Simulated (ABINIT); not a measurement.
# TaRu (P4/mmm) in ABINIT: notebook

The runs below take TaRu through band structure, with PBEsol.

All numbers are computed with ABINIT 10.8.3 (patched build); they aren't measurements. Logs are shortened: lines on timing, memory, paths and dates and some standing lists are left out, and cuts for length are marked. The log counts tension as positive stress, the text compression.

### 1 The crystal as given

The structure is tetragonal, space group P4/mmm (No. 123). The conventional cell has a = 3.053 Å, b = 3.053 Å, c = 3.389 Å, α = 90.00°, β = 90.00°, γ = 90.00°. Ta (site symmetry 4/mmm) is surrounded by 8 Ru at 2.74 Å and 4 Ta at 3.05 Å. Around Ru (site symmetry 4/mmm) lie 8 Ta at 2.74 Å and 4 Ru at 3.05 Å.

### 2 Band structure, PBEsol

run.abi reads:

```
# Datasets: ground state, then fixed potential
ndtset 2

# Pseudopotentials
pp_dirpath "./"
pseudos "Ta.GGA_PBE-JTH.xml, Ru.GGA_PBE-JTH.xml"

# Structure
acell 3*1.0 Angstrom
rprim
     3.0530000000     0.0000000000     0.0000000000
     0.0000000000     3.0530000000     0.0000000000
     0.0000000000     0.0000000000     3.3890000000
ntypat 2
znucl 73 44
natom 2
typat 1 2
xred
     0.5000000000     0.5000000000     0.5000000000
     0.0000000000     0.0000000000     0.0000000000

# Plane-wave basis
ecut 517.016339 eV
pawecutdg 38.0
pawxcdev 0

# Exchange and correlation
ixc -116133

# Bands and occupations
occopt 3
tsmear 0.00183747

# SCF cycle
nstep 100

# Output
iomode 3
prtwf 0
prteig 0
prtebands 0
prtden1 1

# Dataset 1
kptopt1 1
ngkpt1 9 9 8
nshiftk1 1
shiftk1 0.0 0.0 0.0
nband1 19
tolvrs1 1.0e-9

# Dataset 2: bands along G-X-M-G-Z-R-A-Z
iscf2 -2
getden2 1
nband2 25
nbdbuf2 4
tolwfr2 1.0e-11
kptopt2 -7
ndivsm2 6
prteig2 1
kptbounds2
     0.0000000000     0.0000000000     0.0000000000
     0.0000000000     0.5000000000     0.0000000000
     0.5000000000     0.5000000000     0.0000000000
     0.0000000000     0.0000000000     0.0000000000
     0.0000000000     0.0000000000     0.5000000000
     0.0000000000     0.5000000000     0.5000000000
     0.5000000000     0.5000000000     0.5000000000
     0.0000000000     0.0000000000     0.5000000000
```

Potentials or basis: JTH PAW PBE v2.0.

Run with:

```bash
> abinit run.abi > log 2>&1
```

run.abo:

```text
.Version 10.8.3 of ABINIT
 DATASET    1 : space group P4/m m m (#123); Bravais tP (primitive tetrag.)
================================================================================
 Values of the parameters that define the memory need for DATASET  1.
     intxc =       0    ionmov =       0      iscf =      17    lmnmax =      18
     lnmax =       6     mgfft =      27  mpssoang =       3    mqgrid =    3001
     natom =       2  nloc_mem =       2    nspden =       1   nspinor =       1
    nsppol =       1      nsym =      16    n1xccc =       1    ntypat =       2
    occopt =       3   xclevel =       2
       mpw =         859          nfft =       15552          nkpt =          75
 PAW method is used; the additional fine FFT grid is defined by:
   mgfftf=        36    nfftf =     46656
================================================================================
================================================================================

 DATASET    2 : space group P4/m m m (#123); Bravais tP (primitive tetrag.)
================================================================================
 Values of the parameters that define the memory need for DATASET  2.
     intxc =       0    ionmov =       0      iscf =      -2    lmnmax =      18
     lnmax =       6     mgfft =      27  mpssoang =       3    mqgrid =    3001
     natom =       2  nloc_mem =       2    nspden =       1   nspinor =       1
    nsppol =       1      nsym =      16    n1xccc =       1    ntypat =       2
    occopt =       3   xclevel =       2
       mpw =         857          nfft =       15552          nkpt =          53
 PAW method is used; the additional fine FFT grid is defined by:
   mgfftf=        36    nfftf =     46656
================================================================================
================================================================================

--------------------------------------------------------------------------------
------------- Echo of variables that govern the present computation ------------
--------------------------------------------------------------------------------
 -outvars: echo values of preprocessed input variables --------
            acell      1.8897261259E+00  1.8897261259E+00  1.8897261259E+00 Bohr
              amu      1.80947900E+02  1.01070000E+02
             ecut      1.90000000E+01 Hartree
           getden1          0
           getden2          1
             iscf1         17
             iscf2         -2
                       outvar_i_n : Printing only first  50 k-points.
              ixc     -116133
           jdtset        1    2
                       outvar_i_n : Printing only first  50 k-points.
           kptopt1          1
           kptopt2         -7
         kptrlatt        9    0    0      0    9    0      0    0    8
          kptrlen1     5.12342547E+01
          kptrlen2     3.00000000E+01
            natom           2
            nband1         19
            nband2         25
           nbdbuf1          0
           nbdbuf2          4
           ndtset           2
           ndivsm1          0
           ndivsm2          6
            ngfft          24      24      27
          ngfftdg          36      36      36
             nkpt1         75
             nkpt2         53
            nstep         100
             nsym          16
           ntypat           2
                       prtocc : prtvol=0, do not print more k-points.
           occopt           3
        pawecutdg      3.80000000E+01 Hartree
         pawxcdev           0
        prtebands           0
           prteig1          0
           prteig2          1
            prtwf           0
            rprim      3.0530000000E+00  0.0000000000E+00  0.0000000000E+00
[... 246 lines left out ...]
 Unit cell volume ucvol=  2.1316789E+02 bohr^3
 Angles (23,13,12)=  9.00000000E+01  9.00000000E+01  9.00000000E+01 degrees

 Coarse grid specifications (used for wave-functions):

 getcut: wavevector=  0.0000  0.0000  0.0000  ngfft=  24  24  27
         ecut(hartree)=     19.000   => boxcut(ratio)=   2.06900

 Fine grid specifications (used for densities):

 getcut: wavevector=  0.0000  0.0000  0.0000  ngfft=  36  36  36
         ecut(hartree)=     38.000   => boxcut(ratio)=   2.02570
--------------------------------------------------------------------------------

================================================================================
 Non-SCF case, kpt    1 (  0.00000  0.00000  0.00000), residuals and eigenvalues=
  8.89E-12  4.56E-12  1.51E-12  3.10E-12  8.10E-12  7.91E-12  4.20E-12  6.69E-12
  5.35E-12  2.53E-12  4.48E-12  6.70E-12  1.86E-12  2.34E-12  8.39E-12  4.61E-12
  2.75E-12  4.06E-12  3.41E-12  5.99E-12  4.58E-12  1.55E-11  8.09E-07  6.57E-06
  6.42E-04
 -2.4077E+00 -2.2438E+00 -1.3064E+00 -1.3044E+00 -1.3044E+00 -1.0085E+00
 -1.0035E+00 -1.0035E+00 -4.9210E-02  5.4797E-02  6.3088E-02  1.8390E-01
  1.8390E-01  2.1546E-01  2.8699E-01  3.3607E-01  4.2991E-01  4.3393E-01
  4.3393E-01  5.1040E-01  6.1476E-01  6.1476E-01  7.9861E-01  8.6899E-01
  8.7296E-01
 Non-SCF case, kpt    2 (  0.00000  0.07143  0.00000), residuals and eigenvalues=
[... 505 lines left out ...]
 -1.0044E+00 -1.0043E+00  6.9854E-02  9.4142E-02  1.2773E-01  1.6989E-01
  2.0131E-01  2.1646E-01  2.2537E-01  2.6644E-01  3.0179E-01  3.2514E-01
  3.8187E-01  3.9123E-01  8.1365E-01  8.1507E-01  8.7008E-01  8.9510E-01
  9.4046E-01
 Non-SCF case, kpt   53 (  0.00000  0.00000  0.50000), residuals and eigenvalues=
  3.56E-12  7.57E-12  9.94E-12  4.50E-12  4.73E-12  5.32E-12  4.97E-12  4.01E-12
  6.86E-12  2.46E-12  3.12E-12  4.69E-12  1.84E-12  2.82E-12  3.11E-12  7.08E-12
  6.45E-12  7.90E-12  7.77E-12  4.15E-12  7.11E-12  1.25E-10  9.43E-09  6.71E-10
  1.18E-08
 -2.4075E+00 -2.2438E+00 -1.3076E+00 -1.3040E+00 -1.3040E+00 -1.0159E+00
 -1.0040E+00 -1.0040E+00  6.7797E-02  9.2292E-02  1.2719E-01  1.7800E-01
  2.0377E-01  2.0377E-01  2.4019E-01  2.7190E-01  3.0065E-01  3.0065E-01
  3.8326E-01  3.8344E-01  8.2414E-01  8.5812E-01  8.8010E-01  8.9596E-01
  8.9596E-01

--- !ResultsGS
iteration_state: {dtset: 2, }
comment   : Summary of ground state results
lattice_vectors:
- [  5.7693339,   0.0000000,   0.0000000, ]
- [  0.0000000,   5.7693339,   0.0000000, ]
- [  0.0000000,   0.0000000,   6.4042818, ]
lattice_lengths: [   5.76933,    5.76933,    6.40428, ]
lattice_angles: [ 90.000,  90.000,  90.000, ] # degrees, (23, 13, 12)
lattice_volume:   2.1316789E+02
convergence: {deltae:  0.000E+00, res2:  0.000E+00, residm:  9.996E-12, diffor:  0.000E+00, }
etotal    :  -1.54735973E+02
entropy   :   0.00000000E+00
fermie    :   2.72034797E-01
cartesian_stress_tensor: null
pressure_GPa: null
xred      :
- [  5.0000E-01,   5.0000E-01,   5.0000E-01, Ta]
- [  0.0000E+00,   0.0000E+00,   0.0000E+00, Ru]
cartesian_forces: null
force_length_stats: {min: null, max: null, mean: null, }
...

 Integrated electronic density in atomic spheres:
 ------------------------------------------------
 Atom  Sphere_radius  Integrated_density
    1        2.41973         10.57074035
    2        2.21047         13.76579030

================================================================================

 ----iterations are completed or convergence reached----

 Mean square residual over all n,k,spin=   55.099E-13; max=  99.961E-13
 reduced coordinates (array xred) for    2 atoms
       0.500000000000      0.500000000000      0.500000000000
       0.000000000000      0.000000000000      0.000000000000

 cartesian coordinates (angstrom) at end:
    1      1.52650000000000     1.52650000000000     1.69450000000000
    2      0.00000000000000     0.00000000000000     0.00000000000000
 length scales=  1.889726125908  1.889726125908  1.889726125908 bohr
              =  1.000000000000  1.000000000000  1.000000000000 angstroms
 Eigenvalues (hartree) for nkpt=  53  k points:
 kpt#   1, nband= 25, wtk=  1.00000, kpt=  0.0000  0.0000  0.0000 (reduced coord)
  -2.40771   -2.24381   -1.30642   -1.30445   -1.30445   -1.00855   -1.00353   -1.00353
  -0.04921    0.05480    0.06309    0.18390    0.18390    0.21546    0.28699    0.33607
   0.42991    0.43393    0.43393    0.51040    0.61476    0.61476    0.79861    0.86899
   0.87296
 kpt#   2, nband= 25, wtk=  1.00000, kpt=  0.0000  0.0714  0.0000 (reduced coord)
  -2.40769   -2.24378   -1.30636   -1.30472   -1.30441   -1.00854   -1.00442   -1.00350
  -0.04460    0.05761    0.06630    0.18294    0.18547    0.21424    0.28787    0.33325
   0.40836    0.41720    0.43070    0.54008    0.59878    0.63220    0.80700    0.86289
   0.87876
 kpt#   3, nband= 25, wtk=  1.00000, kpt=  0.0000  0.1429  0.0000 (reduced coord)
  -2.40762   -2.24369   -1.30621   -1.30550   -1.30429   -1.00853   -1.00689   -1.00341
  -0.03116    0.06526    0.07599    0.18048    0.19005    0.21099    0.28718    0.32842
   0.36738    0.38894    0.42158    0.56138    0.59337    0.67462    0.83136    0.85231
   0.90547
 kpt#   4, nband= 25, wtk=  1.00000, kpt=  0.0000  0.2143  0.0000 (reduced coord)
  -2.40751   -2.24356   -1.30661   -1.30599   -1.30413   -1.01042   -1.00851   -1.00329
[... 234 lines left out ...]
  -2.40742   -2.24359   -1.30772   -1.30483   -1.30464   -1.01502   -1.00572   -1.00533
   0.07553    0.09940    0.12954    0.15907    0.19610    0.20024    0.24076    0.26221
   0.30460    0.36698    0.37781    0.41208    0.76368    0.79387    0.84696    0.88918
   0.95618
 kpt#  52, nband= 25, wtk=  1.00000, kpt=  0.0556  0.0556  0.5000 (reduced coord)
  -2.40750   -2.24373   -1.30767   -1.30423   -1.30417   -1.01564   -1.00443   -1.00432
   0.06985    0.09414    0.12773    0.16989    0.20131    0.21646    0.22537    0.26644
   0.30179    0.32514    0.38187    0.39123    0.81365    0.81507    0.87008    0.89510
   0.94046
 kpt#  53, nband= 25, wtk=  1.00000, kpt=  0.0000  0.0000  0.5000 (reduced coord)
  -2.40752   -2.24378   -1.30765   -1.30401   -1.30401   -1.01587   -1.00398   -1.00398
   0.06780    0.09229    0.12719    0.17800    0.20377    0.20377    0.24019    0.27190
   0.30065    0.30065    0.38326    0.38344    0.82414    0.85812    0.88010    0.89596
   0.89596

== END DATASET(S) ==============================================================
================================================================================

 -outvars: echo values of variables after computation  --------
            acell      1.8897261259E+00  1.8897261259E+00  1.8897261259E+00 Bohr
           etotal1    -1.5473597335E+02
            fcart1    -0.0000000000E+00 -0.0000000000E+00 -0.0000000000E+00
                      -0.0000000000E+00 -0.0000000000E+00 -0.0000000000E+00
            rprim      3.0530000000E+00  0.0000000000E+00  0.0000000000E+00
                       0.0000000000E+00  3.0530000000E+00  0.0000000000E+00
                       0.0000000000E+00  0.0000000000E+00  3.3890000000E+00
           strten1     1.7244820657E-04  1.7244820657E-04  1.4542924007E-04
                       0.0000000000E+00  0.0000000000E+00  0.0000000000E+00
           xangst      1.5265000000E+00  1.5265000000E+00  1.6945000000E+00
                       0.0000000000E+00  0.0000000000E+00  0.0000000000E+00
             xred      5.0000000000E-01  5.0000000000E-01  5.0000000000E-01
                       0.0000000000E+00  0.0000000000E+00  0.0000000000E+00
 Calculation completed.
```

It took 32 s on 1 thread of AMD EPYC 9R45 (Zen 5), shared host; peak memory 0.13 GiB.

What came out:

| Property | Result |
| --- | --- |
| Free energy | -4210.5803 eV |
| Pressure | -4.8 GPa |
| Band gap on the k mesh | none (metal or under the smearing width) |
| Valence electrons inside the program's atomic spheres | Ta 10.57; Ru 13.77 |

Stress tensor (GPa, compression positive):
```
-5.07  0.00  0.00
 0.00 -5.07  0.00
 0.00  0.00 -4.28
```

Levels at the corners of the path, in eV from the Fermi level:
```tsv
point	band 11	band 12	band 13	band 14	band 15	band 16	band 17	band 18	band 19	band 20
Γ	-5.69	-2.40	-2.40	-1.54	0.41	1.74	4.30	4.41	4.41	6.49
X	-3.62	-2.63	-2.09	-2.03	-1.24	-0.69	0.45	1.61	2.41	5.54
M	-4.59	-4.59	0.22	1.08	1.34	1.34	2.93	4.62	4.62	5.04
Γ	-5.69	-2.40	-2.40	-1.54	0.41	1.74	4.30	4.41	4.41	6.49
Z	-3.94	-2.56	-1.86	-1.86	-0.87	0.00	0.78	0.78	3.03	3.03
R	-3.51	-3.48	-0.88	0.51	0.53	0.61	1.05	4.22	4.28	4.70
A	-3.46	-3.24	-2.58	-2.58	-0.39	0.26	3.72	5.13	7.53	8.55
Z	-3.94	-2.56	-1.86	-1.86	-0.87	0.00	0.78	0.78	3.03	3.03
```

Caveat: the PAW data sets were made with another functional, which shifts forces and pressure a little; spin-orbit coupling is left out, which moves the levels of the heavy elements.

### 3 Band structure, PBEsol, spin-orbit coupling, no magnetisation

Edit run.abi of step 2 so:

```diff
@@ -33,2 +33,7 @@
 
+# Spin
+nspinor 2
+nspden 1
+pawspnorb 1
+
 # SCF cycle
@@ -44,3 +49,3 @@
 # Dataset 1
-kptopt1 1
+kptopt1 4
 ngkpt1 9 9 8
@@ -48,3 +53,3 @@
 shiftk1 0.0 0.0 0.0
-nband1 19
+nband1 38
 tolvrs1 1.0e-9
@@ -54,4 +59,4 @@
 getden2 1
-nband2 25
-nbdbuf2 4
+nband2 50
+nbdbuf2 8
 tolwfr2 1.0e-11
```

Potentials or basis: JTH PAW PBE v2.0.

Run with:

```bash
> abinit run.abi > log 2>&1
```

It took 2.9 min on 1 thread of AMD EPYC 9R45 (Zen 5), shared host; peak memory 0.21 GiB.

The run converged. Its results:

| Quantity | Value |
| --- | --- |
| Free energy | -4211.6409 eV |
| Pressure | -4.7 GPa |
| Band gap on the k mesh | none (metal or under the smearing width) |
| Valence electrons inside the program's atomic spheres | Ta 10.58; Ru 13.76 |

Stress tensor (GPa, compression positive):
```
-4.99  0.00  0.00
 0.00 -4.99  0.00
 0.00  0.00 -4.19
```

Levels at the corners of the path, in eV from the Fermi level:
```tsv
point	band 27	band 28	band 29	band 30	band 31	band 32	band 33	band 34
Γ	-1.54	-1.54	0.42	0.42	1.74	1.74	4.17	4.17
X	-2.01	-2.01	-1.23	-1.23	-0.72	-0.72	0.46	0.46
M	1.08	1.08	1.09	1.09	1.62	1.62	2.91	2.91
Γ	-1.54	-1.54	0.42	0.42	1.74	1.74	4.17	4.17
Z	-1.74	-1.74	-0.85	-0.85	0.03	0.03	0.57	0.57
R	0.32	0.32	0.50	0.50	0.87	0.87	1.06	1.06
A	-2.55	-2.55	-0.39	-0.39	0.26	0.26	3.73	3.73
Z	-1.74	-1.74	-0.85	-0.85	0.03	0.03	0.57	0.57
```

Caveat: the PAW data sets were made with another functional, which shifts forces and pressure a little.
